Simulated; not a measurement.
Molecular dynamics on a 1×1×1 supercell (8 atoms) of PI3 (P6_3), relaxed with r2SCAN+rVV10. Forces come from r2SCAN in a PAW code: a Langevin thermostat at fixed volume, 800 K, steps of 1 fs. Classical nuclei, no spin polarisation; a few dozen steps show the first response, not equilibrium.

```yaml
crystal:
  lattice:
    - [7.0681350806, 0.0, 0.0]
    - [-3.5340675402, 6.1211845372, 0.0]
    - [0.0, 0.0, 7.2887355155]
  atoms:
    - { symbol: P, position: [0.6666666667, 0.3333333333, 0.6445917518] }
    - { symbol: P, position: [0.3333333333, 0.6666666667, 0.1445917518] }
    - { symbol: I, position: [0.339634955, 0.3142767728, 0.5004700794] }
    - { symbol: I, position: [0.660365045, 0.6857232272, 0.0004700794] }
    - { symbol: I, position: [0.3142767728, 0.9746418178, 0.0004700794] }
    - { symbol: I, position: [0.9746418178, 0.660365045, 0.5004700794] }
    - { symbol: I, position: [0.6857232272, 0.0253581822, 0.5004700794] }
    - { symbol: I, position: [0.0253581822, 0.339634955, 0.0004700794] }
kpoints:
  mp_grid: { grid: [3, 3, 2] }
hamiltonian:
  xc: r2scan
scf:
  occupations: { method: fermi_dirac, width: 0.069 }
md:
  ensemble: nvt_langevin
  temperature: 800
  timestep: 1.0
  n_steps: 20
  initial_velocities: maxwell_boltzmann
  seed: 1918
```

Command: `dft run input.yaml --threads 4 --pin off --max-ram 4608MiB --backend cpu --events-out ev --progress --plain --runs-dir out`.

Q: It ran on 4 threads of Arm Neoverse N1, with other jobs on the host. About how long did it take, and how much host memory at the peak?

A: About 5.7 min, with a peak of 1.6 GiB.

```tsv
step	t (fs)	T (K)	free energy F from step 0 (meV/atom)	kinetic energy (meV/atom)	largest force (eV/Å)
0	0	700	0.0	90.5	0.04
1	1	705	0.1	91.2	0.08
2	2	672	0.3	86.9	0.16
3	3	676	0.6	87.4	0.26
4	4	705	1.1	91.1	0.35
5	5	721	1.7	93.2	0.44
6	6	736	2.3	95.1	0.52
7	7	832	3.1	107.6	0.60
8	8	820	3.9	106.0	0.67
9	9	855	4.7	110.5	0.74
10	10	994	5.6	128.5	0.81
11	11	1014	6.5	131.1	0.86
12	12	976	7.6	126.2	0.92
13	13	927	8.6	119.8	0.97
14	14	939	9.7	121.3	1.02
15	15	983	10.8	127.0	1.06
16	16	924	12.0	119.5	1.11
17	17	858	13.1	110.9	1.14
18	18	816	14.3	105.5	1.17
19	19	808	15.5	104.4	1.20
20	20	790	16.7	102.1	1.23
```

The temperature starts at 700 K, is lowest at step 2 (672 K, 2 fs) and ends at 790 K. The first value is 7/8 of the setting, since velocities are drawn without the motion of the centre of mass and T is counted over all atoms. By the last step the atoms have moved 0.09 Å in the root mean square, the drift of the whole cell taken out, 0.15 Å at most.

Positions (Å) and forces (eV/Å) at step 20:
```
P    3.509   1.985   4.708    -0.116   0.077  -0.134
P   -0.045   4.193   0.962     0.607  -0.851   0.641
I    1.230   1.903   3.651     0.392  -0.058   0.090
I    2.285   4.191   0.002    -0.333   0.110  -0.046
I   -1.290   5.996   0.020    -0.250   0.430  -0.491
I    4.530   3.963   3.635     0.013   0.183   0.051
I    4.871   0.196   3.663    -0.270  -0.155   0.017
I   -0.970   2.039   0.069    -0.044   0.265  -0.127
```
